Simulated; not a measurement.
**LaMg₃, one cell by several methods**

```
La Mg
1.0
     0.00000    3.74650    3.74650
     3.74650    0.00000    3.74650
     3.74650    3.74650    0.00000
La Mg
1 3
Direct
  0.00000 0.00000 0.00000
  0.50000 0.50000 0.50000
  0.25000 0.25000 0.25000
  0.75000 0.75000 0.75000
```

Atom numbers follow the list: La1, Mg2, Mg3, Mg4.

The cell is COD entry 1522791, as deposited and not checked against the literature; nothing was relaxed. It is an old determination, and later ones may differ.

Spin–orbit coupling is left out, though it moves levels of the heavy atoms by tenths of an eV or more.

All numbers are computed: DFT, PBE, PAW with the program's default frozen-core files, scalar-relativistic; DFT, PBE, all-electron PAW with datasets made for the crystal, scalar-relativistic; DFT, PBE, all-electron LAPW, scalar-relativistic.

For PAW: a Γ-centred 9×9×9 k mesh, Fermi–Dirac smearing of 0.03 eV, cutoff 420 eV, no spin polarisation. The crystal-made all-electron datasets (AE datasets) take a cutoff of 240 eV at this cell. LAPW targets a basis error of 0.5 meV/atom. The runs share mesh, smearing and spin set-up. Plane-wave (PAW) pressures include the program's estimate of the Pulay term.

Stress and pressure are positive in compression.

Levels count from the Fermi level.

| quantity | PAW | AE datasets | LAPW |
| --- | --- | --- | --- |
| pressure (GPa) | 0.23 | 0.23 | 0.23 |
| highest filled level at X (eV) | -0.270 | -0.270 | -0.270 |
| lowest empty level at X (eV) | 0.902 | 0.902 | 0.902 |
| highest filled level at Γ (eV) | -0.808 | -0.809 | -0.809 |
| lowest empty level at Γ (eV) | 0.796 | 0.795 | 0.795 |
| highest filled level at W (eV) | -1.641 | -1.641 | -1.642 |
| lowest empty level at W (eV) | 0.693 | 0.696 | 0.696 |

Time and hardware: 3 timed runs behind this (inputs of 4 atoms) took 27 to 43 s of wall time each, on one thread (processor not recorded). Launch command: `dft run input.yaml --threads 1 --pin off --max-ram 3072MiB --backend cpu --events-out ev --progress --plain --runs-dir out`. The program was a development build.
